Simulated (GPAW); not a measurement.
# TaRu (Pm-3m) in GPAW: convergence with smearing width (eV)

Aim: find how far smearing width (eV) must go before the results for TaRu settle, at RPBE. This setting moves, with any that are tied to it; all else stays.

All numbers are computed with GPAW 26.7.0; they aren't measurements. Logs are shortened: lines on timing, memory, paths and dates and some standing lists are left out, and cuts for length are marked. The log counts tension as positive stress, the text compression.

## Step 1: Starting point

It takes space group Pm-3m (No. 221, cubic). The conventional cell has a = 3.187 Å, b = 3.187 Å, c = 3.187 Å, α = 90.00°, β = 90.00°, γ = 90.00°. Ta (site symmetry m-3m) is surrounded by 8 Ru at 2.76 Å. Ru (site symmetry m-3m) has 8 Ta at 2.76 Å as nearest neighbours.

## Step 2: With smearing width (eV) 0.5

run.py

```python
from ase import Atoms
from ase.dft.bandgap import bandgap
from ase.io import write
from ase.units import GPa
from gpaw import GPAW, PW

atoms = Atoms(['Ta', 'Ru'],
              cell=[[3.187, 0.0, 0.0],
                    [0.0, 3.187, 0.0],
                    [0.0, 0.0, 3.187]],
              scaled_positions=[[0.5, 0.5, 0.5],
                                [0.0, 0.0, 0.0]],
              pbc=True)

calc = GPAW(mode=PW(600),
            xc='RPBE',
            kpts={'size': (8, 8, 8), 'gamma': True},
            occupations={'name': 'fermi-dirac', 'width': 0.5},
            nbands=28,
            convergence={'density': 1e-05, 'energy': 1e-05},
            maxiter=100,
            txt='gpaw.txt')
atoms.calc = calc
energy = atoms.get_potential_energy()
forces = atoms.get_forces()
stress = atoms.get_stress()
calc.write('gs.gpw')
write('result.traj', atoms)
print(f'Energy: {energy:.6f} eV')
print('Forces (eV/A):')
print(forces.round(4))
print('Stress (GPa):', (stress / GPa).round(3))
print('Fermi level:', round(calc.get_fermi_level(), 4), 'eV')
print(f'Gap: {bandgap(calc)[0]:.4f} eV, direct: {bandgap(calc, direct=True)[0]:.4f} eV')
```

Potentials or basis: the program's PAW data sets (release 1.2.1) made for this functional, pw.

Started as:

```
> OMP_NUM_THREADS=1 python run.py
```

Wall time 24 s (1 thread of Intel Xeon Platinum 8175M at 2.50GHz (Skylake/Cascade Lake), shared host); peak memory 0.17 GiB.

Results:

```
Free energy            : -19.5828 eV
Pressure               : 5.2 GPa
Band gap on the k mesh : none (metal or under the smearing width)
```

## Step 3: With smearing width (eV) 0.3

Changes to run.py since step 2:

```diff
@@ -17,3 +17,3 @@
             kpts={'size': (8, 8, 8), 'gamma': True},
-            occupations={'name': 'fermi-dirac', 'width': 0.5},
+            occupations={'name': 'fermi-dirac', 'width': 0.3},
             nbands=28,
```

Potentials or basis: the program's PAW data sets (release 1.2.1) made for this functional, pw.

Started as:

```
> OMP_NUM_THREADS=1 python run.py
```

Run time: 24 s. Hardware: 1 thread of Intel Xeon Platinum 8175M at 2.50GHz (Skylake/Cascade Lake), shared host; peak memory 0.17 GiB.

Results:

| Property | Result |
| --- | --- |
| Free energy | -19.0890 eV |
| Pressure | 2.7 GPa |
| Band gap on the k mesh | none (metal or under the smearing width) |

## Step 4: With smearing width (eV) 0.2

Changes to run.py since step 3:

```diff
@@ -17,3 +17,3 @@
             kpts={'size': (8, 8, 8), 'gamma': True},
-            occupations={'name': 'fermi-dirac', 'width': 0.3},
+            occupations={'name': 'fermi-dirac', 'width': 0.2},
             nbands=28,
```

Started as:

```
> OMP_NUM_THREADS=1 python run.py
```

It took 24 s on 1 thread of Intel Xeon Platinum 8175M at 2.50GHz (Skylake/Cascade Lake), shared host; peak memory 0.17 GiB.

Results (log left out):

```yaml
Free_energy: -18.9150 eV
Pressure: 2.0 GPa
Band_gap_on_the_k_mesh: none (metal or under the smearing width)
```

## Step 5: With smearing width (eV) 0.15

Changes to run.py since step 4:

```diff
@@ -17,3 +17,3 @@
             kpts={'size': (8, 8, 8), 'gamma': True},
-            occupations={'name': 'fermi-dirac', 'width': 0.2},
+            occupations={'name': 'fermi-dirac', 'width': 0.15},
             nbands=28,
```

Started as:

```
> OMP_NUM_THREADS=1 python run.py
```

It took 26 s on 1 thread of Intel Xeon Platinum 8175M at 2.50GHz (Skylake/Cascade Lake), shared host; peak memory 0.17 GiB.

The run converged. Its results:

| Quantity | Value |
| --- | --- |
| Free energy | -18.8463 eV |
| Pressure | 1.8 GPa |
| Band gap on the k mesh | none (metal or under the smearing width) |

## Step 6: With smearing width (eV) 0.1

Changes to run.py since step 5:

```diff
@@ -17,3 +17,3 @@
             kpts={'size': (8, 8, 8), 'gamma': True},
-            occupations={'name': 'fermi-dirac', 'width': 0.15},
+            occupations={'name': 'fermi-dirac', 'width': 0.1},
             nbands=28,
```

Potentials or basis: the program's PAW data sets (release 1.2.1) made for this functional, pw.

Started as:

```
> OMP_NUM_THREADS=1 python run.py
```

It took 24 s on 1 thread of Intel Xeon Platinum 8175M at 2.50GHz (Skylake/Cascade Lake), shared host; peak memory 0.17 GiB.

Results (log left out):

```yaml
Free_energy: -18.7917 eV
Pressure: 1.5 GPa
Band_gap_on_the_k_mesh: none (metal or under the smearing width)
```

## Step 7: With smearing width (eV) 0.05

Changes to run.py since step 6:

```diff
@@ -17,3 +17,3 @@
             kpts={'size': (8, 8, 8), 'gamma': True},
-            occupations={'name': 'fermi-dirac', 'width': 0.1},
+            occupations={'name': 'fermi-dirac', 'width': 0.05},
             nbands=28,
```

Started as:

```
> OMP_NUM_THREADS=1 python run.py
```

Run time: 24 s. Hardware: 1 thread of Intel Xeon Platinum 8175M at 2.50GHz (Skylake/Cascade Lake), shared host; peak memory 0.17 GiB.

The run converged. Its results:

```
Free energy            : -18.7547 eV
Pressure               : 1.4 GPa
Band gap on the k mesh : none (metal or under the smearing width)
```

## Step 8: With smearing width (eV) 0.025

Changes to run.py since step 7:

```diff
@@ -17,3 +17,3 @@
             kpts={'size': (8, 8, 8), 'gamma': True},
-            occupations={'name': 'fermi-dirac', 'width': 0.05},
+            occupations={'name': 'fermi-dirac', 'width': 0.025},
             nbands=28,
```

Started as:

```
> OMP_NUM_THREADS=1 python run.py
```

Wall time 24 s (1 thread of Intel Xeon Platinum 8175M at 2.50GHz (Skylake/Cascade Lake), shared host); peak memory 0.17 GiB.

Results (log left out):

```yaml
Free_energy: -18.7440 eV
Pressure: 1.3 GPa
Band_gap_on_the_k_mesh: none (metal or under the smearing width)
```

## Step 9: With smearing width (eV) 0.01

Changes to run.py since step 8:

```diff
@@ -17,3 +17,3 @@
             kpts={'size': (8, 8, 8), 'gamma': True},
-            occupations={'name': 'fermi-dirac', 'width': 0.025},
+            occupations={'name': 'fermi-dirac', 'width': 0.01},
             nbands=28,
```

Potentials or basis: the program's PAW data sets (release 1.2.1) made for this functional, pw.

Started as:

```
> OMP_NUM_THREADS=1 python run.py
```

gpaw.txt:

```text
__  _  _
 | _ |_)|_||  |
 |__||  | ||/\| - 26.7.0

Input parameters:
  mode=PW(ecut=600.0),
  convergence={'density': 1e-05, 'energy': 1e-05},
  kpts=MonkhorstPack(size=(8, 8, 8), gamma=True),
  maxiter=100,
  nbands=28,
  occupations=Occupations(name='fermi-dirac', width=0.01),
  xc=XC(name='RPBE')

Diagonalizing LCAO Hamiltonian
Converting LCAO to pw mode
   .-------.
  /|       |
 * |       |
 | |  Ta   |
 | .-------.
 |/       /
 Ru------*

Atoms  # Å, Bohr magnetons
|   | symbol |        x |        y |        z |    initial magnetic moments |
|---|--------|----------|----------|----------|-----------------------------|
| 0 |     Ta | 1.593500 | 1.593500 | 1.593500 | ( 0.0000,  0.0000,  0.0000) |
| 1 |     Ru | 0.000000 | 0.000000 | 0.000000 | ( 0.0000,  0.0000,  0.0000) |

Unit cell  # Å
| periodic |        x |        y |        z |  lengths |    angles |
|----------|----------|----------|----------|----------|-----------|
|      yes | 3.187000 | 0.000000 | 0.000000 | 3.187000 | 90.000000 |
|      yes | 0.000000 | 3.187000 | 0.000000 | 3.187000 | 90.000000 |
|      yes | 0.000000 | 0.000000 | 3.187000 | 3.187000 | 90.000000 |

Number of symmetries: 48
Symmetry operations  # r_c * U_cc + t_c -> r_c
|    | kind |            matrix            |
|----|------|------------------------------|
|  0 |  E   |  1, 0, 0,  0, 1, 0,  0, 0, 1 |
|  1 |  σ   |  1, 0, 0,  0, 1, 0,  0, 0,-1 |
|  2 |  σ   |  1, 0, 0,  0, 0, 1,  0, 1, 0 |
|  3 |  C4  |  1, 0, 0,  0, 0, 1,  0,-1, 0 |
|  4 |  C4  |  1, 0, 0,  0, 0,-1,  0, 1, 0 |
|  5 |  σ   |  1, 0, 0,  0, 0,-1,  0,-1, 0 |
|  6 |  σ   |  1, 0, 0,  0,-1, 0,  0, 0, 1 |
|  7 |  C2  |  1, 0, 0,  0,-1, 0,  0, 0,-1 |
|  8 |  σ   |  0, 1, 0,  1, 0, 0,  0, 0, 1 |
|  9 |  C2  |  0, 1, 0,  1, 0, 0,  0, 0,-1 |
| 10 |  C3  |  0, 1, 0,  0, 0, 1,  1, 0, 0 |
| 11 |  S6  |  0, 1, 0,  0, 0, 1, -1, 0, 0 |
| 12 |  S6  |  0, 1, 0,  0, 0,-1,  1, 0, 0 |
| 13 |  C3  |  0, 1, 0,  0, 0,-1, -1, 0, 0 |
| 14 |  C4  |  0, 1, 0, -1, 0, 0,  0, 0, 1 |
| 15 |  S4  |  0, 1, 0, -1, 0, 0,  0, 0,-1 |
| 16 |  C3  |  0, 0, 1,  1, 0, 0,  0, 1, 0 |
| 17 |  S6  |  0, 0, 1,  1, 0, 0,  0,-1, 0 |
| 18 |  σ   |  0, 0, 1,  0, 1, 0,  1, 0, 0 |
| 19 |  C4  |  0, 0, 1,  0, 1, 0, -1, 0, 0 |
| 20 |  C2  |  0, 0, 1,  0,-1, 0,  1, 0, 0 |
| 21 |  S4  |  0, 0, 1,  0,-1, 0, -1, 0, 0 |
| 22 |  S6  |  0, 0, 1, -1, 0, 0,  0, 1, 0 |
| 23 |  C3  |  0, 0, 1, -1, 0, 0,  0,-1, 0 |
| 24 |  S6  |  0, 0,-1,  1, 0, 0,  0, 1, 0 |
| 25 |  C3  |  0, 0,-1,  1, 0, 0,  0,-1, 0 |
| 26 |  C4  |  0, 0,-1,  0, 1, 0,  1, 0, 0 |
| 27 |  σ   |  0, 0,-1,  0, 1, 0, -1, 0, 0 |
| 28 |  S4  |  0, 0,-1,  0,-1, 0,  1, 0, 0 |
| 29 |  C2  |  0, 0,-1,  0,-1, 0, -1, 0, 0 |
| 30 |  C3  |  0, 0,-1, -1, 0, 0,  0, 1, 0 |
| 31 |  S6  |  0, 0,-1, -1, 0, 0,  0,-1, 0 |
| 32 |  C4  |  0,-1, 0,  1, 0, 0,  0, 0, 1 |
| 33 |  S4  |  0,-1, 0,  1, 0, 0,  0, 0,-1 |
| 34 |  S6  |  0,-1, 0,  0, 0, 1,  1, 0, 0 |
| 35 |  C3  |  0,-1, 0,  0, 0, 1, -1, 0, 0 |
| 36 |  C3  |  0,-1, 0,  0, 0,-1,  1, 0, 0 |
| 37 |  S6  |  0,-1, 0,  0, 0,-1, -1, 0, 0 |
| 38 |  σ   |  0,-1, 0, -1, 0, 0,  0, 0, 1 |
| 39 |  C2  |  0,-1, 0, -1, 0, 0,  0, 0,-1 |
| 40 |  σ   | -1, 0, 0,  0, 1, 0,  0, 0, 1 |
| 41 |  C2  | -1, 0, 0,  0, 1, 0,  0, 0,-1 |
| 42 |  C2  | -1, 0, 0,  0, 0, 1,  0, 1, 0 |
| 43 |  S4  | -1, 0, 0,  0, 0, 1,  0,-1, 0 |
| 44 |  S4  | -1, 0, 0,  0, 0,-1,  0, 1, 0 |
| 45 |  C2  | -1, 0, 0,  0, 0,-1,  0,-1, 0 |
| 46 |  C2  | -1, 0, 0,  0,-1, 0,  0, 0, 1 |
| 47 |  i   | -1, 0, 0,  0,-1, 0,  0, 0,-1 |

BZ-sampling:
  Number of BZ points: 512
  Number of IBZ points: 35

  Monkhorst-Pack size: [8, 8, 8]
  Monkhorst-Pack shift: [0.0625, 0.0625, 0.0625]

K-points  # in reciprocal-cell coordinates
|     |                                coordinates |     weight |
|-----|--------------------------------------------|------------|
|   0 | (  0.00000000,   0.00000000,   0.00000000) | 0.00195312 |
|   1 | (  0.12500000,   0.00000000,   0.00000000) | 0.01171875 |
|   2 | (  0.12500000,   0.12500000,   0.00000000) | 0.02343750 |
|   3 | (  0.12500000,   0.12500000,   0.12500000) | 0.01562500 |
|   4 | (  0.25000000,   0.00000000,   0.00000000) | 0.01171875 |
|   5 | (  0.25000000,   0.12500000,   0.00000000) | 0.04687500 |
|   6 | (  0.25000000,   0.12500000,   0.12500000) | 0.04687500 |
|   7 | (  0.25000000,   0.25000000,   0.00000000) | 0.02343750 |
|   8 | (  0.25000000,   0.25000000,   0.12500000) | 0.04687500 |
|   9 | (  0.25000000,   0.25000000,   0.25000000) | 0.01562500 |
| ... |                                            |            |
|  34 | (  0.50000000,   0.50000000,   0.50000000) | 0.00195312 |

Plane wave coefficients: 1108
Cutoff: 600.0 eV

Spin-components: 1 (collinear spins)
Bands:           28
Projectors:      12
Spin-degeneracy: 2
Datatype:        complex128

Parallelization:
  kpt:    1
  domain: 1
  band:   1

Density:
  Valence electrons: 29.0
  Components: 1
  Grid points: [20 20 20]
  Charge: 0.0  # |e|

Potential:
  Grid points: [20 20 20]

species:
  Ta:
    name:    Tantalum
    Z:       73.0
    valence: 13
    core:    60
    charge:  0.0  # [|e|]
    compensation charges:
      type: gauss
      rc: 0.42  # [Å]
      lmax: 2
    cutoffs:
      filter: 2.36  # [Å]
      core: 3.45  # [Å]
    projectors
    | kind |    occ | energy [eV] | rcut [Å] |
    |------|--------|-------------|----------|
    |   5s |  2.000 |     -72.771 |    1.365 |
    |   6s |  2.000 |      -5.369 |    1.365 |
    |   5p |  6.000 |     -39.410 |    1.349 |
    |   6p |  0.000 |      -1.395 |    1.349 |
    |   5d |  3.000 |      -3.553 |    1.307 |
    |    d |        |      23.659 |    1.307 |

    Using partial waves for Ta as LCAO basis

  Ru:
    name:    Ruthenium
    Z:       44.0
    valence: 16
    core:    28
    charge:  0.0  # [|e|]
    compensation charges:
      type: gauss
      rc: 0.39  # [Å]
      lmax: 2
    cutoffs:
      filter: 2.16  # [Å]
      core: 1.30  # [Å]
    projectors
    | kind |    occ | energy [eV] | rcut [Å] |
    |------|--------|-------------|----------|
    |   4s |  2.000 |     -76.255 |    1.281 |
    |   5s |  1.000 |      -4.126 |    1.281 |
    |   4p |  6.000 |     -46.371 |    1.286 |
    |   5p |  0.000 |      -0.913 |    1.286 |
    |   4d |  7.000 |      -5.146 |    1.254 |
    |    d |        |      22.066 |    1.254 |

    Using partial waves for Ru as LCAO basis

Reference energy: -547438.515623  # eV

eigensolver:
  PPCG
  Converge bands: occupied
  niter=2

density mixing:
  MSR1-Mixer
  Pratt-step length: 0.05
  Maximum mixing coefficient: 0.75
  Old densities: 10
  SVD Regularization: 0.005
  Good broyden scale: 1.0
  Trust region scale: 1.0
  Backstep threshold: 4.0
  History deletion threshold: 6.0
  Fourier metric: weight=20.0, sigma=0.015

occupation numbers:
  Fermi-Dirac:
    width: 0.0100  # eV

poisson solver:
  ecut: 4800.0  # eV

xc functional:
  name: RPBE with 2 nearest neighbor stencil

convergence criteria:
[... 6 lines left out ...]
|iter     | |      energy | eigst |  dens |
|---------|-|-------------|-------|-------|
|iter:   1| |  -19.962859 | +0.11 |       |
|iter:   2| |  -19.468395 | -2.66 | -1.06 |
|iter:   3| |  -18.918023 | -2.29 | -1.15 |
|iter:   4| |  -18.741653 | -2.31 | -1.42 |
|iter:   5| |  -18.737461 | -3.51 | -1.87 |
|iter:   6| |  -18.739964 | -3.98 | -2.27 |
|iter:   7| |  -18.739974 | -6.40 | -3.63 |
|iter:   8| |  -18.739976c| -7.12 | -4.03 |
|iter:   9| |  -18.739977c| -7.96c| -4.71 |
|iter:  10| |  -18.739977c| -8.65c| -5.47c|

Converged in 10 steps
Energy contributions relative to reference atoms: (reference = -547438.515623)

Energy contributions:
  Kinetic:           2.596320
  Coulomb:          -8.017794
  Zero:             -0.353730
  External:          0.000000
  Xc:              -12.964083
  Entropy:          -0.001378
  Spinorbit:         0.000000
  ----------------------------
  Free energy:     -18.740666
  Extrapolated:    -18.739977

dipole moment: (-11.102955, -11.102955, -11.102955)  # |e|*Ang

Fermi level: 13.146
Eigenvalues  # (at kpt = [0.000, 0.000, 0.000])
| band index |      eig [eV] | occ [0-2] |
|------------|---------------|-----------|
|          0 |       -59.994 |     2.000 |
|        ... |               |           |
|          6 |       -22.006 |     2.000 |
|          7 |       -22.006 |     2.000 |
|          8 |         4.429 |     2.000 |
|          9 |         7.380 |     2.000 |
|         10 |         7.380 |     2.000 |
|         11 |        10.837 |     2.000 |
[... 8 lines left out ...]
|         20 |        21.123 |     0.000 |
|         21 |        21.123 |     0.000 |
|        ... |               |           |
|         27 |        32.614 |     0.000 |

No gap
No difference between direct/indirect transitions

Forces  # eV/Ang
|       x |       y |       z |
|---------|---------|---------|
| 0.00000 | 0.00000 | 0.00000 |  # Ta   0
| 0.00000 | 0.00000 | 0.00000 |  # Ru   1

Stress tensor  # eV/Ang^3
|         x |         y |         z |
|-----------|-----------|-----------|
| -0.007842 |  0.000000 |  0.000000 |
|  0.000000 | -0.007842 |  0.000000 |
|  0.000000 |  0.000000 | -0.007842 |

# Writing to gs.gpw (mode='')
```

Wall time 23 s (1 thread of Intel Xeon Platinum 8175M at 2.50GHz (Skylake/Cascade Lake), shared host); peak memory 0.17 GiB.

What came out:

| Property | Result |
| --- | --- |
| Free energy | -18.7407 eV |
| Pressure | 1.3 GPa |
| Band gap on the k mesh | none (metal or under the smearing width) |

## Step 10: Summary

```tsv
smearing width (eV)	energy less the tightest run, at zero smearing (meV/atom)	pressure (GPa)	SCF cycles	CPU time (s)	peak memory (GiB)
0.5	-44.06	5.18	10	24	0.17
0.3	-26.74	2.72	10	24	0.17
0.2	-12.34	2.02	10	24	0.17
0.15	-6.62	1.75	10	26	0.17
0.1	-2.65	1.53	10	24	0.17
0.05	-0.60	1.35	10	24	0.17
0.025	-0.11	1.27	10	24	0.17
0.01	0.00	1.26	10	23	0.17
```

Against the tightest run, the energy stays within 1 meV/atom from 0.05 on; the pressure stays within 0.1 GPa from 0.05 on. Narrower smearing needs a denser k mesh, so at a fixed mesh the narrowest width isn't the most accurate. The tightest run that finished is the yardstick and may itself not be fully converged.
